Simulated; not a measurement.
**ZnIn2O4: properties at the relaxed cell**

The task here is to estimate one member of a computed series from the others.

Computed with an electronic-structure code (DFT PBE, scalar-relativistic, plane waves, PAW, unless a step's input says otherwise).

## The starting structure

It takes space group Fd-3m (No. 227, cubic). The conventional cell has a = 9.044 Å, b = 9.044 Å, c = 9.044 Å, α = 90.00°, β = 90.00°, γ = 90.00°. Around Zn (site symmetry -43m) lie 4 O at 2.05 Å. In (site symmetry -3m) is surrounded by 6 O at 2.21 Å. O (site symmetry 3m) is surrounded by 1 Zn at 2.05 Å and 3 In at 2.21 Å.

As a file:

```cif
data_structure
_symmetry_space_group_name_H-M 'P 1'
_symmetry_Int_Tables_number 1
_cell_length_a 6.3953
_cell_length_b 6.3953
_cell_length_c 6.3953
_cell_angle_alpha 60.000
_cell_angle_beta 60.000
_cell_angle_gamma 60.000
_cell_volume 184.96
loop_
_atom_site_label
_atom_site_type_symbol
_atom_site_fract_x
_atom_site_fract_y
_atom_site_fract_z
_atom_site_occupancy
Zn1 Zn 0.25000 0.25000 0.25000 1
Zn2 Zn 0.00000 0.00000 0.00000 1
In1 In 0.62500 0.62500 0.12500 1
In2 In 0.62500 0.12500 0.62500 1
In3 In 0.12500 0.62500 0.62500 1
In4 In 0.62500 0.62500 0.62500 1
O1 O 0.38112 0.38112 0.38112 1
O2 O 0.85664 0.38112 0.38112 1
O3 O 0.38112 0.85664 0.38112 1
O4 O 0.38112 0.38112 0.85664 1
O5 O 0.86888 0.86888 0.39336 1
O6 O 0.86888 0.39336 0.86888 1
O7 O 0.86888 0.86888 0.86888 1
O8 O 0.39336 0.86888 0.86888 1
```

It goes back to an entry of the Materials Project, which need not be the stable form.

It is the result of an earlier relaxation at this level (volume 13.21 Å³/atom; gap on the mesh: 1.19 eV).

Set-up of the first run:

input.yaml reads:

```yaml
crystal:
  lattice:
    - [0.0, 4.4765002063, 4.4765002063]
    - [4.4765002063, 0.0, 4.4765002063]
    - [4.4765002063, 4.4765002063, 0.0]
  atoms:
    - { symbol: Zn, position: [0.25, 0.25, 0.25] }
    - { symbol: Zn, position: [0.0, 0.0, 0.0] }
    - { symbol: In, position: [0.625, 0.625, 0.125] }
    - { symbol: In, position: [0.625, 0.125, 0.625] }
    - { symbol: In, position: [0.125, 0.625, 0.625] }
    - { symbol: In, position: [0.625, 0.625, 0.625] }
    - { symbol: O, position: [0.3811189788, 0.3811189788, 0.3811189788] }
    - { symbol: O, position: [0.8566430636, 0.3811189788, 0.3811189788] }
    - { symbol: O, position: [0.3811189788, 0.8566430636, 0.3811189788] }
    - { symbol: O, position: [0.3811189788, 0.3811189788, 0.8566430636] }
    - { symbol: O, position: [0.8688810212, 0.8688810212, 0.3933569364] }
    - { symbol: O, position: [0.8688810212, 0.3933569364, 0.8688810212] }
    - { symbol: O, position: [0.8688810212, 0.8688810212, 0.8688810212] }
    - { symbol: O, position: [0.3933569364, 0.8688810212, 0.8688810212] }
basis:
  ecutwfc: 420
kpoints:
  mp_grid: { grid: [6, 6, 6] }
hamiltonian:
  xc: pbe
scf:
  occupations: { method: gaussian, width: 0.02 }
output:
  forces: true
  stress: true
  eigenvalues: true
  write_density: true
  write_potential: true
  elf: true
  volumetric_format: npy
relax:
  adjacent_minimum: "off"
  f_tol: 0.01
  max_steps: 30
```

Run with:

```console
> dft run input.yaml --threads 4 --pin off --max-ram 10240MiB --backend cpu --events-out ev --progress --plain --runs-dir out
```

Among the steps run: Volume × 0.97; The cell scaled to 1.03 of its volume; Volume × 0.94; Point at V/V0 = 1.06; Point at V/V0 = 0.91; Point at V/V0 = 1.10; The cell scaled to 0.88 of its volume.

One of the session's tables, all rows but one given; the rest of the session is left out.

It belongs to the step «Energy against volume». 

| volume (Å³/atom) | energy above the lowest point (meV/atom) | pressure (GPa) | gap on the mesh (eV) |
| --- | --- | --- | --- |
| 11.626 | 101.1 | 23.11 | 1.75 |
| 12.022 | 53.3 | 15.75 | 1.60 |
| 12.419 | 22.2 | 9.56 | 1.46 |
| 12.815 | ? | ? | ? |
| 13.211 | 0.0 | -0.03 | 1.19 |
| 13.608 | 4.8 | -3.73 | 1.06 |
| 14.004 | 18.0 | -6.84 | 0.94 |
| 14.532 | 46.3 | -10.22 | 0.78 |

Q: Estimate the row for volume (Å³/atom) = 12.815 from the others.

Worked estimate for «energy above the lowest point (meV/atom)». A straight line through the neighbours (12.419, 22.2) and (13.211, 0.0) gives 22.2 + (0.0 − 22.2) × (12.815 − 12.419) / (13.211 − 12.419) = 11.1; a parabola fitted to 4 rows on both sides gives 5.1.

The run gave: energy above the lowest point (meV/atom): 5.2; pressure (GPa): 4.35; gap on the mesh (eV): 1.32. In «energy above the lowest point (meV/atom)» the line misses by +5.9 and the parabola by -0.1.

Caveats from the session: Warnings in the runs' records: stress scf threshold loose.

Wall-clock times with 14 atoms in the input, where recorded: PBE relaxation (7 runs), 30 to 38 s each; PBE cell relaxation, 61 s. They ran on 4 threads of AMD EPYC (Zen 3). This isn't a like-for-like benchmark. The hosts were shared with other jobs. The program was a development build.
